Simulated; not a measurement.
## HfCo: eigenvalues along the path

```
CELL_PARAMETERS angstrom
3.16400 0.00000 0.00000
0.00000 3.16400 0.00000
0.00000 0.00000 3.16400
ATOMIC_POSITIONS crystal
Hf 0.50000 0.50000 0.50000
Co 0.00000 0.00000 0.00000
```

Atom numbers follow the list: Hf1, Co2.

The cell is COD entry 1525530, as deposited and not checked against the literature; nothing was relaxed.

Other magnetic orders may lie lower; this is the state that the run reached.

No spin–orbit coupling, which matters for the heavy atoms here.

Computed with an electronic-structure code, DFT, PBE, all-electron LAPW, scalar-relativistic.

The runs use a Γ-centred 13×13×13 k mesh, Fermi–Dirac smearing of 0.08 eV, basis error target 0.5 meV/atom, spin-polarised from start moments Co2 2 μB, ending with a cell moment of 0.85 μB.

Path points, in fractions of the reciprocal vectors: Γ (0.000, 0.000, 0.000), X (0.000, 0.500, 0.000), M (0.500, 0.500, 0.000), R (0.500, 0.500, 0.500). Levels in eV from the Fermi level, spin up; bands 17 to 35, counted from the lowest band of the run. The gap is zero.

```
# k(1/Å) point b17 b18 b19 b20 b21 b22 b23 b24 b25 b26 b27 b28 b29 b30 b31 b32 b33 b34 b35
0.000 Γ -11.88 -11.88 -11.88 -11.87 -11.87 -11.87 -11.86 -8.21 -4.14 -4.14 -1.84 -1.84 -1.84 0.68 0.68 5.20 5.20 5.20 7.74
0.124 - -11.88 -11.88 -11.88 -11.87 -11.87 -11.87 -11.86 -8.13 -4.11 -4.10 -1.84 -1.84 -1.83 0.65 0.70 4.85 4.85 5.18 7.47
0.248 - -11.88 -11.88 -11.88 -11.88 -11.87 -11.87 -11.86 -7.88 -4.01 -3.98 -1.85 -1.85 -1.80 0.55 0.73 4.16 4.16 5.14 6.82
0.372 - -11.89 -11.88 -11.88 -11.88 -11.86 -11.86 -11.86 -7.49 -3.85 -3.82 -1.86 -1.86 -1.75 0.38 0.70 3.43 3.43 5.08 6.15
0.496 - -11.89 -11.89 -11.88 -11.88 -11.86 -11.86 -11.86 -6.98 -3.65 -3.65 -1.87 -1.87 -1.69 0.17 0.52 2.76 2.76 5.00 5.73
0.621 - -11.90 -11.90 -11.88 -11.88 -11.86 -11.85 -11.85 -6.36 -3.52 -3.42 -1.88 -1.88 -1.64 -0.08 0.14 2.21 2.21 4.93 5.73
0.745 - -11.91 -11.90 -11.88 -11.88 -11.87 -11.85 -11.85 -5.69 -3.52 -3.19 -1.88 -1.88 -1.59 -0.36 -0.33 1.80 1.80 4.86 6.07
0.869 - -11.91 -11.90 -11.88 -11.88 -11.87 -11.85 -11.85 -5.04 -3.70 -3.01 -1.88 -1.88 -1.55 -0.76 -0.52 1.54 1.54 4.82 6.51
0.993 X -11.91 -11.90 -11.88 -11.88 -11.87 -11.84 -11.84 -4.67 -3.90 -2.94 -1.88 -1.88 -1.54 -0.92 -0.60 1.45 1.45 4.80 6.72
1.117 - -11.91 -11.90 -11.88 -11.88 -11.87 -11.85 -11.84 -4.60 -3.91 -2.94 -1.91 -1.91 -1.60 -0.95 -0.46 1.48 1.56 4.76 6.73
1.241 - -11.91 -11.90 -11.88 -11.87 -11.87 -11.85 -11.84 -4.44 -3.95 -2.91 -1.99 -1.93 -1.77 -1.03 -0.13 1.52 1.85 4.64 6.74
1.365 - -11.91 -11.89 -11.88 -11.87 -11.87 -11.85 -11.84 -4.26 -4.07 -2.79 -2.11 -1.98 -1.82 -1.12 0.33 1.53 2.27 4.49 6.75
1.489 - -11.91 -11.89 -11.89 -11.87 -11.86 -11.86 -11.84 -4.27 -4.13 -2.55 -2.26 -2.19 -1.49 -1.18 0.82 1.45 2.74 4.34 6.72
1.613 - -11.91 -11.90 -11.88 -11.87 -11.86 -11.85 -11.84 -4.49 -4.08 -2.40 -2.38 -2.24 -1.21 -0.96 1.27 1.27 3.21 4.20 6.66
1.738 - -11.91 -11.90 -11.87 -11.87 -11.86 -11.85 -11.84 -4.68 -4.08 -2.52 -2.52 -1.92 -1.19 -0.31 1.02 1.54 3.63 4.10 6.59
1.862 - -11.91 -11.90 -11.87 -11.87 -11.87 -11.85 -11.84 -4.81 -4.09 -2.61 -2.60 -1.69 -1.12 0.32 0.78 1.54 3.92 4.04 6.57
1.986 M -11.91 -11.91 -11.87 -11.87 -11.87 -11.85 -11.84 -4.85 -4.10 -2.63 -2.63 -1.62 -1.07 0.66 0.66 1.41 4.02 4.02 6.59
2.161 - -11.90 -11.90 -11.87 -11.87 -11.87 -11.85 -11.84 -4.77 -4.08 -2.60 -2.55 -1.75 -1.22 0.24 0.71 1.62 3.83 4.05 6.55
2.337 - -11.90 -11.90 -11.87 -11.87 -11.87 -11.85 -11.85 -4.73 -3.99 -2.51 -2.32 -2.10 -1.66 -0.13 0.78 1.60 3.39 4.13 6.53
2.512 - -11.90 -11.90 -11.88 -11.87 -11.87 -11.86 -11.85 -5.14 -3.73 -2.55 -2.38 -2.02 -2.01 -0.11 0.82 1.34 2.95 4.26 6.64
2.688 - -11.89 -11.89 -11.88 -11.87 -11.87 -11.86 -11.86 -5.95 -3.59 -3.03 -2.22 -2.05 -1.76 0.22 0.80 1.24 2.77 4.46 6.89
2.863 - -11.89 -11.88 -11.88 -11.87 -11.87 -11.86 -11.86 -6.83 -3.68 -3.48 -2.07 -1.96 -1.66 0.46 0.76 1.90 3.02 4.69 7.21
3.039 - -11.88 -11.88 -11.88 -11.87 -11.87 -11.86 -11.86 -7.57 -3.89 -3.83 -1.95 -1.88 -1.71 0.55 0.72 3.18 3.71 4.94 7.50
3.215 - -11.88 -11.88 -11.88 -11.87 -11.87 -11.87 -11.86 -8.04 -4.07 -4.06 -1.87 -1.85 -1.80 0.64 0.69 4.52 4.62 5.12 7.68
3.390 Γ -11.88 -11.88 -11.88 -11.87 -11.87 -11.87 -11.86 -8.21 -4.14 -4.14 -1.84 -1.84 -1.84 0.68 0.68 5.20 5.20 5.20 7.74
3.605 - -11.88 -11.88 -11.88 -11.87 -11.87 -11.87 -11.86 -7.96 -4.03 -4.03 -1.87 -1.87 -1.77 0.66 0.66 4.13 4.77 4.77 8.09
3.820 - -11.88 -11.88 -11.88 -11.87 -11.87 -11.87 -11.86 -7.26 -3.73 -3.73 -1.98 -1.98 -1.68 0.66 0.66 2.60 3.87 3.87 8.80
4.035 - -11.88 -11.88 -11.88 -11.87 -11.87 -11.87 -11.87 -6.19 -3.34 -3.34 -2.15 -2.15 -1.90 0.74 0.74 1.86 2.93 2.93 9.50
4.250 - -11.88 -11.88 -11.88 -11.87 -11.87 -11.87 -11.87 -4.94 -2.97 -2.97 -2.49 -2.34 -2.34 0.58 0.58 2.20 2.57 2.57 9.58
4.465 - -11.88 -11.88 -11.88 -11.88 -11.87 -11.87 -11.86 -3.76 -2.94 -2.78 -2.78 -2.41 -2.41 -0.08 -0.08 3.18 3.18 3.24 8.66
4.680 - -11.89 -11.88 -11.88 -11.88 -11.86 -11.86 -11.86 -3.20 -2.73 -2.73 -2.66 -2.35 -2.35 -0.82 -0.82 4.33 4.33 4.71 6.77
4.895 - -11.89 -11.89 -11.89 -11.89 -11.85 -11.85 -11.85 -2.87 -2.63 -2.63 -2.33 -2.33 -2.30 -1.38 -1.38 5.08 5.71 5.71 6.65
5.110 R -11.89 -11.89 -11.89 -11.89 -11.85 -11.85 -11.85 -2.47 -2.47 -2.47 -2.43 -2.43 -2.43 -1.60 -1.60 4.54 6.79 6.79 7.85
5.285 - -11.89 -11.89 -11.88 -11.88 -11.85 -11.85 -11.85 -2.79 -2.66 -2.57 -2.43 -2.28 -2.18 -1.53 -1.40 4.91 5.74 6.11 7.59
5.461 - -11.89 -11.89 -11.88 -11.88 -11.86 -11.85 -11.85 -3.19 -2.83 -2.75 -2.44 -2.25 -1.90 -1.42 -0.98 4.40 4.86 5.89 6.96
5.636 - -11.89 -11.88 -11.88 -11.88 -11.87 -11.86 -11.85 -3.55 -3.03 -2.89 -2.44 -2.25 -1.71 -1.30 -0.46 3.17 3.94 5.82 7.41
5.812 - -11.90 -11.88 -11.88 -11.88 -11.87 -11.86 -11.85 -3.77 -3.31 -2.96 -2.41 -2.22 -1.72 -1.21 0.09 2.06 3.68 4.79 7.21
5.987 - -11.90 -11.89 -11.88 -11.87 -11.87 -11.85 -11.85 -3.88 -3.74 -2.98 -2.33 -2.12 -1.81 -1.13 0.61 1.08 3.69 3.96 7.00
6.163 - -11.91 -11.89 -11.88 -11.88 -11.87 -11.85 -11.85 -4.20 -3.91 -2.97 -2.19 -1.92 -1.87 -1.05 0.27 1.05 2.64 4.41 6.82
6.338 - -11.91 -11.90 -11.88 -11.88 -11.87 -11.85 -11.85 -4.54 -3.91 -2.95 -1.99 -1.88 -1.66 -0.97 -0.34 1.35 1.80 4.71 6.74
6.514 X -11.91 -11.90 -11.88 -11.88 -11.87 -11.84 -11.84 -4.67 -3.90 -2.94 -1.88 -1.88 -1.54 -0.92 -0.60 1.45 1.45 4.80 6.72
7.918 R -11.89 -11.89 -11.89 -11.89 -11.85 -11.85 -11.85 -2.47 -2.47 -2.47 -2.43 -2.43 -2.43 -1.60 -1.60 4.54 6.79 6.79 7.85
8.042 - -11.89 -11.89 -11.89 -11.88 -11.85 -11.85 -11.85 -2.67 -2.58 -2.58 -2.48 -2.23 -2.23 -1.60 -1.48 4.73 5.93 6.78 7.72
8.166 - -11.89 -11.89 -11.89 -11.88 -11.85 -11.85 -11.85 -3.09 -2.66 -2.66 -2.63 -1.94 -1.94 -1.60 -1.30 4.71 5.27 6.76 7.34
8.291 - -11.89 -11.89 -11.89 -11.87 -11.86 -11.86 -11.85 -3.55 -2.86 -2.69 -2.69 -1.60 -1.55 -1.55 -1.18 3.62 6.10 6.73 6.79
8.415 - -11.89 -11.89 -11.88 -11.87 -11.86 -11.86 -11.85 -3.99 -3.17 -2.69 -2.69 -1.61 -1.11 -1.07 -1.07 2.76 6.14 6.14 6.69
8.539 - -11.90 -11.90 -11.88 -11.86 -11.86 -11.86 -11.85 -4.35 -3.51 -2.68 -2.68 -1.61 -1.08 -0.54 -0.54 2.13 5.45 5.45 6.65
8.663 - -11.90 -11.90 -11.88 -11.87 -11.87 -11.85 -11.85 -4.63 -3.81 -2.66 -2.66 -1.62 -1.07 0.01 0.01 1.72 4.78 4.78 6.62
8.787 - -11.90 -11.90 -11.87 -11.87 -11.87 -11.85 -11.84 -4.80 -4.02 -2.64 -2.64 -1.62 -1.07 0.47 0.47 1.48 4.24 4.24 6.59
8.911 M -11.91 -11.91 -11.87 -11.87 -11.87 -11.85 -11.84 -4.85 -4.10 -2.63 -2.63 -1.62 -1.07 0.66 0.66 1.41 4.02 4.02 6.59
```

Cost: the run behind this (2 atoms in its input) took 1.7 min (wall time) on one thread (processor not recorded). The program was a development build.
